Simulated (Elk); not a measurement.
# W in Elk: further runs

One slab, W, is run at these levels: PBE, RPBE; tasks: single point, relaxation of the atoms.

Program: Elk 11.2.3 (patched build). These are calculated values, not measurements. Logs are shortened: lines on timing, memory, paths and dates and some standing lists are left out, and cuts for length are marked.

## Step 1: The cell of the first run

The cell holds a slab with vacuum, 5 atoms: a = 2.871 Å, b = 2.871 Å, c = 24.376 Å, α = 90.00°, β = 90.00°, γ = 120.00°.

## Step 2: Single point, PBE (the (1 1 1) slab of W, cut from the database cell, not relaxed)

elk.in reads:

```
tasks
  0
  33
  43
  53

xctype
  20

rgkmax
  8.0

gmaxvr
  14.0

lmaxapw
  9

lmaxo
  8

nrmtscf
  1.5

nempty
  8

epspot
  1e-06

epsengy
  1e-05

maxscl
  120

stype
  3

swidth
  0.001837466

tforce
  .true.

plot3d
  0 0 0
  1 0 0
  0 1 0
  0 0 1
  11 11 88

tshift
  .false.

sppath
  './'

avec
  5.42512691867 0.00000000000 0.00000000000
  -2.71256345934 4.69829773032 0.00000000000
  0.00000000000 0.00000000000 46.06428219016

atoms
  1
  'W.in'
  5
  0.6666666667 0.3333333333 0.3076775597   0.000 0.000 0.000
  0.3333333333 0.6666666667 0.4038387799   0.000 0.000 0.000
  0.0000000000 0.0000000000 0.5000000000   0.000 0.000 0.000
  0.6666666667 0.3333333333 0.5961612201   0.000 0.000 0.000
  0.3333333333 0.6666666667 0.6923224403   0.000 0.000 0.000

ngridk
  8 8 1
```

W.in reads:

```
 'W'                                        : spsymb
 'tungsten'                                 : spname
  -74.0000                                  : spzn
   335119.8193                              : spmass
  0.232495E-06    2.5400    42.8814    700    : rminsp, rmt, rmaxsp, nrmt
  22                                        : nstsp
   1   0   1   2.00000  T                   : nsp, lsp, ksp, occsp, spcore
   2   0   1   2.00000  T
   2   1   1   2.00000  T
   2   1   2   4.00000  T
   3   0   1   2.00000  T
   3   1   1   2.00000  T
   3   1   2   4.00000  T
   3   2   2   4.00000  T
   3   2   3   6.00000  T
   4   0   1   2.00000  T
   4   1   1   2.00000  T
   4   1   2   4.00000  T
   4   2   2   4.00000  T
   4   2   3   6.00000  T
   4   3   3   6.00000  F
   4   3   4   8.00000  F
   5   0   1   2.00000  F
   5   1   1   2.00000  F
   5   1   2   4.00000  F
   5   2   2   3.00000  F
   5   2   3   1.00000  F
   6   0   1   2.00000  F
   1                                        : apword
    0.1500   0  F                           : apwe0, apwdm, apwve
   0                                        : nlx
   8                                        : nlorb
   0   2                                    : lorbl, lorbord
    0.1500   0  F                           : lorbe0, lorbdm, lorbve
    0.1500   1  F
   1   2                                    : lorbl, lorbord
    0.1500   0  F                           : lorbe0, lorbdm, lorbve
    0.1500   1  F
   2   2                                    : lorbl, lorbord
    0.1500   0  F                           : lorbe0, lorbdm, lorbve
    0.1500   1  F
   3   2                                    : lorbl, lorbord
    0.1500   0  F                           : lorbe0, lorbdm, lorbve
    0.1500   1  F
   3   2                                    : lorbl, lorbord
    0.1500   0  F                           : lorbe0, lorbdm, lorbve
   -1.1774   0  T
   0   2                                    : lorbl, lorbord
    0.1500   0  F                           : lorbe0, lorbdm, lorbve
   -2.8962   0  T
   1   2                                    : lorbl, lorbord
    0.1500   0  F                           : lorbe0, lorbdm, lorbve
   -1.4828   0  T
   2   2                                    : lorbl, lorbord
    0.1500   0  F                           : lorbe0, lorbdm, lorbve
   -0.1560   0  T
```

Potentials or basis: APW+lo.

Launch:

```sh
OMP_NUM_THREADS=8 elk
```

INFO.OUT:

```text
┌─────────────────────────┐
│ Elk code version 11.2.3 │
└─────────────────────────┘

All units are atomic (Hartree, Bohr, etc.)

┌─────────────────────────────────────────────────┐
│ Ground-state run starting from atomic densities │
└─────────────────────────────────────────────────┘

Lattice vectors :
   5.425126919       0.000000000       0.000000000
  -2.712563459       4.698297730       0.000000000
   0.000000000       0.000000000       46.06428219

Reciprocal lattice vectors :
   1.158163745      0.6686661497      -0.000000000
   0.000000000       1.337332299       0.000000000
   0.000000000      -0.000000000      0.1364003737

Unit cell volume      :    1174.126108
Brillouin zone volume :   0.2112636894

Muffin-tin inner radius fraction :   0.1000000000E-01

Nuclei treated as point charges

Species : 1 (W)
 parameters loaded from : W.in
 name : tungsten
 nuclear charge    :   -74.00000000
 electronic charge :    74.00000000
 atomic mass :    335119.8193
 muffin-tin radius :    2.540000000
 number of radial points in muffin-tin :   1049
 inner part over the whole radius :   0.9925078822E-02
 number on inner part of muffin-tin    :    758
 approximate nuclear radius :   0.1010025921E-03
 number of mesh points to nuclear radius :    410
 atomic positions (lattice), magnetic fields (Cartesian) :
  1 :  -0.33333333  0.33333333  0.30767756    0.00000000  0.00000000  0.00000000
  2 :   0.33333333 -0.33333333  0.40383878    0.00000000  0.00000000  0.00000000
  3 :   0.00000000  0.00000000  0.50000000    0.00000000  0.00000000  0.00000000
  4 :  -0.33333333  0.33333333 -0.40383878    0.00000000  0.00000000  0.00000000
  5 :   0.33333333 -0.33333333 -0.30767756    0.00000000  0.00000000  0.00000000

Total number of atoms per unit cell :    5
Total muffin-tin volume :    343.2098658
 ratio of muffin-tin to unit cell volume :   0.2923109055

Spin treatment :
 spin-unpolarised

Number of Bravais lattice symmetries :   24
Number of crystal symmetries         :   12
Crystal has inversion symmetry
Real symmetric eigensolver will be used

k-point grid :      8     8     1
k-point offset :    0.000000000       0.000000000       0.000000000
k-point set is reduced with full crystal symmetry group
Total number of k-points :       10

Muffin-tin radius times maximum |G+k| :    8.000000000
 using average radius
Maximum |G+k| for APW functions       :    3.149606299
Maximum (1/2)|G+k|²                   :    4.960009920
Maximum |G| for potential and density :    14.00000000
Constant for pseudocharge density :    9
 order of it for each species :   16
 order of it for pair densities of each species (exact exchange by exxq0 0: 18) :   13
Radial integration step length :    1

G-vector grid sizes :     25    25   210
Number of G-vectors :    54253

Maximum angular momentum used for
 APW functions            :    9
 outer part of muffin-tin :    8
 inner part of muffin-tin :    2

Total nuclear charge    :   -370.0000000
Total core charge       :    230.0000000
Total valence charge    :    140.0000000
Total excess charge     :    0.000000000
Total electronic charge :    370.0000000

Effective Wigner radius, rₛ :   0.9116080200

Number of empty states         :     40
Total number of valence states :    111
Total number of core states    :    230

Third-order local-orbitals added for an l without core states : T
Total number of local-orbitals :    195

Exchange-correlation functional :     20     0     0
 Perdew-Burke-Ernzerhof, Phys. Rev. Lett. 77, 3865 (1996)
 gradient requirement :    1
 generalised gradient approximation (GGA)
[... 18 lines left out ...]

Energies :
 Fermi                       :    -0.27289984581741E-02
 sum of occupied eigenvalues :     -49615.540202372
 electron kinetic            :      91037.911697933
 core electron kinetic       :      87868.511483888
 Coulomb                     :     -170254.86376728
 Coulomb potential           :     -138224.34459047
 nuclear-nuclear             :      28040.658008415
 electron-nuclear            :     -258457.44787687
 Madelung                    :     -101142.69147205
 xc potential                :     -2429.1073098345
 exchange                    :     -1603.2803602685
 correlation                 :     -22.515623073946
 electron entropic           :    -0.19856818402193E-02
 total energy                :     -80842.750038373

Density of states at Fermi energy :    192.9062926
 (states/Hartree/unit cell)

Estimated indirect band gap :   0.6672228284E-03
 from k-point 1 to k-point 6
Estimated direct band gap   :   0.1400705047E-02
 at k-point 1

Charges :
 core                        :    230.0000000
 valence                     :    140.0000000
 interstitial                :    9.956106084
 muffin-tins (core leakage)
  species : 1 (W)
   atom 1                    :    71.45437304     ( -0.3346494708E-06)
   atom 2                    :    72.34051922     ( -0.3220990052E-06)
   atom 3                    :    72.45410940     ( -0.3220464038E-06)
   atom 4                    :    72.34051922     ( -0.3220990052E-06)
   atom 5                    :    71.45437304     ( -0.3346494708E-06)
 total in muffin-tins        :    360.0438939
 total calculated charge     :    369.9986740
 total charge                :    370.0000000
 error                       :   0.1325966975E-02

┌─────────────────┐
│ Loop number : 2 │
└─────────────────┘

Energies :
 Fermi                       :     0.38396284821911E-02
 sum of occupied eigenvalues :     -49612.765523818
 electron kinetic            :      91035.047214888
 core electron kinetic       :      87865.628667926
 Coulomb                     :     -170256.03333891
 Coulomb potential           :     -138334.54557450
 nuclear-nuclear             :      28040.658008415
 electron-nuclear            :     -258349.56035044
 Madelung                    :     -101088.76055166
 xc potential                :     -2313.2671642078
 exchange                    :     -1603.2534180514
 correlation                 :     -22.511718123404
 electron entropic           :    -0.16378820050185E-02
 total energy                :     -80846.752898076

Density of states at Fermi energy :    150.1853590
 (states/Hartree/unit cell)

Estimated indirect band gap :   0.7407727284E-03
 from k-point 3 to k-point 7
Estimated direct band gap   :   0.4980624755E-02
 at k-point 2

Charges :
 core                        :    230.0000000
 valence                     :    140.0000000
 interstitial                :    10.02200820
 muffin-tins (core leakage)
  species : 1 (W)
   atom 1                    :    71.67390787     ( -0.3360048240E-06)
   atom 2                    :    72.20176465     ( -0.3227597745E-06)
   atom 3                    :    72.22664675     ( -0.3225819682E-06)
   atom 4                    :    72.20176465     ( -0.3227597745E-06)
   atom 5                    :    71.67390787     ( -0.3360048240E-06)
 total in muffin-tins        :    359.9779918
 total calculated charge     :    369.9986884
 total charge                :    370.0000000
 error                       :   0.1311569929E-02

RMS change in Kohn-Sham potential (target) :   0.4633432553     (  0.1000000000E-05)
Absolute change in total energy (target)   :    4.002859704     (  0.1000000000E-04)

[... 20 loops left out; their totals and residuals stand in TOTENERGY.OUT and RMSDVS.OUT ...]

┌──────────────────┐
│ Loop number : 23 │
└──────────────────┘

Energies :
 Fermi                       :     0.14058994416385
 sum of occupied eigenvalues :     -49580.253523263
 electron kinetic            :      91070.377250720
 core electron kinetic       :      87870.300136299
 Coulomb                     :     -170274.19492592
 Coulomb potential           :     -138522.33376819
 nuclear-nuclear             :      28040.658008415
 electron-nuclear            :     -258198.41734249
 Madelung                    :     -101013.02804183
 xc potential                :     -2128.2970057934
 exchange                    :     -1604.1882852320
 correlation                 :     -22.497364385444
 electron entropic           :    -0.17270899487240E-02
 total energy                :     -80830.505051911

Density of states at Fermi energy :    151.4374482
 (states/Hartree/unit cell)

Estimated indirect band gap :   0.1441076285E-02
 from k-point 7 to k-point 1
Estimated direct band gap   :   0.2502272618E-02
 at k-point 1

Charges :
 core                        :    230.0000000
 valence                     :    140.0000000
 interstitial                :    9.697906914
 muffin-tins (core leakage)
  species : 1 (W)
   atom 1                    :    71.97868759     ( -0.3714635426E-06)
   atom 2                    :    72.11109670     ( -0.3658435546E-06)
   atom 3                    :    72.12252451     ( -0.3653078977E-06)
   atom 4                    :    72.11109670     ( -0.3658435546E-06)
   atom 5                    :    71.97868759     ( -0.3714635426E-06)
 total in muffin-tins        :    360.3020931
 total calculated charge     :    369.9986901
 total charge                :    370.0000000
 error                       :   0.1309856725E-02

RMS change in Kohn-Sham potential (target) :   0.5674248375E-06 (  0.1000000000E-05)
Absolute change in total energy (target)   :   0.8447867003E-05 (  0.1000000000E-04)

Convergence targets achieved

┌──────────────────┐
│ Loop number : 24 │
└──────────────────┘

Energies :
 Fermi                       :     0.14058985364105
 sum of occupied eigenvalues :     -49580.253563961
 electron kinetic            :      91070.377240110
 core electron kinetic       :      87870.300131584
 Coulomb                     :     -170274.19493884
 Coulomb potential           :     -138522.33365466
 nuclear-nuclear             :      28040.658008415
 electron-nuclear            :     -258198.41748251
 Madelung                    :     -101013.02811151
 xc potential                :     -2128.2971494074
 exchange                    :     -1604.1882856577
 correlation                 :     -22.497364387527
 electron entropic           :    -0.17270893678030E-02
 total energy                :     -80830.505075866

Density of states at Fermi energy :    151.4373694
 (states/Hartree/unit cell)

Estimated indirect band gap :   0.1441055300E-02
 from k-point 7 to k-point 1
Estimated direct band gap   :   0.2502258222E-02
 at k-point 1

Charges :
 core                        :    230.0000000
 valence                     :    140.0000000
 interstitial                :    9.697906319
 muffin-tins (core leakage)
  species : 1 (W)
   atom 1                    :    71.97868783     ( -0.3714630026E-06)
   atom 2                    :    72.11109629     ( -0.3658445493E-06)
   atom 3                    :    72.12252544     ( -0.3653079972E-06)
   atom 4                    :    72.11109629     ( -0.3658445493E-06)
   atom 5                    :    71.97868783     ( -0.3714630026E-06)
 total in muffin-tins        :    360.3020937
 total calculated charge     :    369.9986901
 total charge                :    370.0000000
 error                       :   0.1309856791E-02

┌──────────────────────────────┐
│ Self-consistent loop stopped │
└──────────────────────────────┘

Wrote STATE.OUT

Warning : forces can be off the total's slope at a low rgkmax or by a GGA

Forces :
 species :    1 (W)
  atom :    1
   Hellmann-Feynman          :    -0.00000000    0.00000000   -0.91511131
   IBS                       :     0.00000000    0.00000000    0.91510986
   total force               :     0.00000000    0.00000000   -0.00000144
   total magnitude           :     0.00000144
  atom :    2
   Hellmann-Feynman          :    -0.00000000    0.00000000   -0.05088970
   IBS                       :     0.00000000   -0.00000000    0.05534779
   total force               :     0.00000000   -0.00000000    0.00445809
   total magnitude           :     0.00445809
  atom :    3
   Hellmann-Feynman          :     0.00000000    0.00000000    0.00000000
   IBS                       :    -0.00000000   -0.00000000   -0.00000000
   total force               :    -0.00000000   -0.00000000    0.00000000
   total magnitude           :     0.00000000
  atom :    4
   Hellmann-Feynman          :     0.00000000    0.00000000    0.05088970
   IBS                       :    -0.00000000    0.00000000   -0.05534779
   total force               :     0.00000000    0.00000000   -0.00445809
   total magnitude           :     0.00445809
  atom :    5
   Hellmann-Feynman          :    -0.00000000    0.00000000    0.91511131
   IBS                       :     0.00000000   -0.00000000   -0.91510986
   total force               :    -0.00000000   -0.00000000    0.00000144
   total magnitude           :     0.00000144
```

Run time: 53 s. Hardware: 8 threads of Arm Neoverse V2, shared host; peak memory 0.57 GiB.

Results:

| Item | Value |
| --- | --- |
| Free energy | -2199510.0941 eV |
| Largest force | 0.229 eV/Å |
| Band gap on the k mesh | none (metal or under the smearing width) |
| Work function | 4.96 eV |
| Density of states at the Fermi level | 5.57 states/eV per cell |

Forces in eV/Å, atoms in the order of the input:
```
W    0.000  0.000  0.000
W    0.000  0.000  0.229
W    0.000  0.000  0.000
W    0.000  0.000 -0.229
W    0.000  0.000  0.000
```

Caveat: levels beside a vacuum are less certain in this program; with lmaxo under 10 this program's forces and energies of distorted or low-symmetry cells aren't converged; forces at this basis size can be off by some per cent. Spin-orbit coupling is left out, which matters for the levels of W.

(Continued in part 2 of 2.)
